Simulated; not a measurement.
## Choice of functional: CdAg

```yaml
crystal:
  lattice:
    - [3.33000, 0.00000, 0.00000]
    - [0.00000, 3.33000, 0.00000]
    - [0.00000, 0.00000, 3.33000]
  atoms:
    - { symbol: Cd, position: [0.50000, 0.50000, 0.50000] }
    - { symbol: Ag, position: [0.00000, 0.00000, 0.00000] }
```

Atoms are numbered in the order listed.

The cell is COD entry 9008796, as deposited and not checked against the literature; nothing was relaxed.

One fixed cell is solved with several functionals by LAPW (all electrons), scalar-relativistically. A positive pressure means that the functional wants a larger cell.

Sampling and basis: a Γ-centred 10×10×10 k mesh, Fermi–Dirac smearing of 0.03 eV, basis error target 0.25 meV/atom, no spin polarisation.

```csv
setting,P (GPa),"lowest level at Γ above −25 eV, from the valence-band top or, without a gap, the Fermi level (eV)"
PBE,4.24,-9.50
LDA,?,-9.39
PBEsol,-1.86,-9.41
r²SCAN,1.17,?
```

Problem. What belongs in the row "r²SCAN", column "lowest level at Γ above −25 eV, from the valence-band top or, without a gap, the Fermi level (eV)"?

Solution. -10.03.

Problem. Give the missing entry: row "LDA", column "P (GPa)".

Solution. -5.85.

Cost: 4 timed runs behind this (inputs of 2 atoms) needed 16 to 31 s of wall time each, on one thread (processor not recorded). The program was a development build.
